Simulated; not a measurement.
# Au: changes ranked by their effect on the pressure

```
CELL_PARAMETERS angstrom
2.90000 0.00000 0.00000
-1.45000 2.51147 0.00000
0.00000 0.00000 4.88000
ATOMIC_POSITIONS crystal
Au 0.33333 0.66667 0.75000
Au 0.66667 0.33333 0.25000
```

Atoms are numbered in the order listed.

The cell is COD entry 1545302, as deposited and not checked against the literature; nothing was relaxed.

The calculation used DFT, PBE, all-electron LAPW, scalar-relativistic.

Settings: a Γ-centred 14×14×8 k mesh, Fermi–Dirac smearing of 0.03 eV, basis error target 0.5 meV/atom, no spin polarisation.

Spin–orbit coupling is off unless a change turns it on.

In this reference run the pressure is 2.0 GPa (positive in compression). Each change below is made alone, on the same k mesh, with fractional coordinates held unless an atom is moved; x, y and z are the Cartesian axes.

Task: Order the changes by the shift of the pressure, most negative first.
A. volume scaled by 1.01
B. volume scaled by 1.02
C. no relativity
D. functional r2scan
E. volume scaled by 1.03
F. volume scaled by 0.99

Result: E (-4.0 GPa), D (-3.4 GPa), B (-2.8 GPa), A (-1.4 GPa), F (+1.5 GPa), C (+24.2 GPa).

Time and hardware: 7 timed runs behind this (inputs of 2 atoms) took 54 to 78 s of wall time each (median 61 s), on one thread of Arm Neoverse V1 or Arm Neoverse V2 (where recorded). Some hosts were shared with other jobs. The program was a development build.
